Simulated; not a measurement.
Ideal shear of a crystal plane in SiO2

Level of theory: DFT LDA, scalar-relativistic, plane waves, PAW. Cutoff 420 eV, Γ-centred 5×5×2 k-points, Gaussian smearing of 0.05 eV. No spin polarisation. Energies are free energies at this smearing, counted from the undisturbed cell; pressure is positive in compression.

Zero of the scan (relaxed at this level; this form isn't the usual structure):

```
Si O
1.0
    -5.03870    0.00000    0.00000
    -2.51935   -4.36364    0.00000
     0.00000    0.00000   11.04971
Si O
6 12
Direct
  0.50000 0.50000 0.79167
  0.50000 0.50000 0.29167
  0.00000 0.50000 0.95833
  0.00000 0.50000 0.45833
  0.50000 0.00000 0.62500
  0.50000 0.00000 0.12500
  0.20780 0.20780 0.04167
  0.20780 0.20780 0.54167
  0.79220 0.41561 0.87500
  0.79220 0.41561 0.37500
  0.41561 0.79220 0.70833
  0.41561 0.79220 0.20833
  0.79220 0.79220 0.04167
  0.79220 0.79220 0.54167
  0.20780 0.58439 0.87500
  0.20780 0.58439 0.37500
  0.58439 0.20780 0.70833
  0.58439 0.20780 0.20833
```

The cut lies on the cell's a–b face, a (0 0 1) plane (indices in the standard cell, whose axes needn't be the Cartesian ones shown) of area 21.99 Å², between layers 0.92 Å apart. Vector c is tilted by f times 1·a − 1·b (length 5.039 Å) with the atoms' Cartesian places fixed: one unrelaxed fault a cell. The traction is dγ/du, the slope of γ against the slip u in Å. Some rows repeat others by symmetry and weren't run.

| f | γ (mJ/m²) | traction (GPa) |
| --- | --- | --- |
| 0.0000 | 0 | 0.0 |
| 0.1000 | 4297 | 188.5 |
| 0.2000 | 17578 | 250.5 |
| 0.3000 | 18966 | -198.5 |
| 0.4000 | 7844 | -155.3 |
| 0.5000 | 4478 | 0.0 |
| 0.6000 | 7844 | 155.3 |
| 0.7000 | 18966 | 198.5 |
| 0.8000 | 17578 | -250.5 |
| 0.9000 | 4297 | -188.5 |

Read off the first barrier and the stress needed to climb it, and compare with Frenkel's sinusoid.

The traction changes sign between f = 0.200 and 0.300, so by linear interpolation the first maximum lies at f = 0.256, a slip of 1.29 Å, with γ ≈ 21144 mJ/m², which stands in for the unstable fault energy γ_us, and the steepest sampled slope before it is 250.5 GPa. A sinusoid γ = γ_us sin²(πu/λ) with its maximum there has λ = 2.58 Å and a largest slope πγ_us/λ = 257.7 GPa (1 mJ/m² per Å = 0.01 GPa). The stand-in is too high: the stress and forces give a traction of 295.5 GPa across the line at this point, so it is no saddle, and slip that bends off the line crosses lower.

Is there a metastable fault on this line?

The samples dip to a local minimum of 4478 mJ/m² at f = 0.500. If it survives relaxation and slip across the line, it is a planar fault that lets a dislocation split into partials, more widely the lower its energy (an antiphase boundary, where the slip puts unlike atoms in each other's places).

The cut is rigid; relaxing the faces lowers these energies and usually the stresses.

Cost: 6 runs of about 1.3 core-minutes in all, on AMD EPYC 9R45 (Zen 5) (shared hosts).